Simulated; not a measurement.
(100) slab cut from the bulk of InP, 15 Å of vacuum:

```yaml
crystal:
  lattice:
    - [4.21440, 0.00000, 0.00000]
    - [0.00000, 4.21440, 0.00000]
    - [0.00000, 0.00000, 23.94010]
  atoms:
    - { symbol: In, position: [0.50000, 0.50000, 0.31328] }
    - { symbol: P, position: [0.50000, 0.00000, 0.37552] }
    - { symbol: In, position: [0.00000, 0.00000, 0.43776] }
    - { symbol: P, position: [0.00000, 0.50000, 0.50000] }
    - { symbol: In, position: [0.50000, 0.50000, 0.56224] }
    - { symbol: P, position: [0.50000, 0.00000, 0.62448] }
    - { symbol: In, position: [0.00000, 0.00000, 0.68672] }
```

All numbers below come from an electronic-structure code, DFT PBE, scalar-relativistic, plane waves, PAW. Cutoff 420 eV; k points 8×8×1 on the computed 7-atom cell (Γ-centred); Gaussian smearing, width 0.05 eV; no spin polarisation. A dipole correction removes the field between periodic images along c.

This base run converges in 11 iterations with a largest force of 0.625 eV/Å and a work function of 4.56 eV on the top face.

One setting at a time is then changed, some of them on purpose to poor values; changes count from the base run, energies are extrapolated to zero smearing, atoms stay where they are, and risky runs are capped at 50 to 100 iterations. The slab isn't stoichiometric (In4P3).

Problem. What happens with the slab thinned to 1 atom (same faces, atoms at the bulk's places)?

Solution. It converges in 7 iterations; Δφ top (eV) -1.49, largest force (eV/Å) 0.000.

Problem. What happens with field of 0.6 V/Å along c?

Solution. It converges in 16 iterations; ΔE (meV/atom) -30.9, largest force (eV/Å) 0.674, largest change of a force (eV/Å) 0.056.

Problem. What happens with the slab thinned to 3 atoms (same faces, atoms at the bulk's places)?

Solution. It converges in 8 iterations; Δφ top (eV) -0.23, largest force (eV/Å) 0.562.

Problem. What happens with isolated along c?

Solution. It converges in 11 iterations; ΔE (meV/atom) 0.0, Δφ top (eV) 0.00, largest force (eV/Å) 0.625, largest change of a force (eV/Å) 0.000.

Problem. What happens with cutoff 200 eV?

Solution. It converges in 12 iterations; ΔE (meV/atom) +4898.4, Δφ top (eV) +0.06, largest force (eV/Å) 0.572, largest change of a force (eV/Å) 0.078.

In some of the runs (cutoff 200) charge leaks into the vacuum, so their work functions can be off.

Cost: 8 runs of about 2.4 core-minutes in all, on AMD EPYC 9R45 (Zen 5) (shared hosts).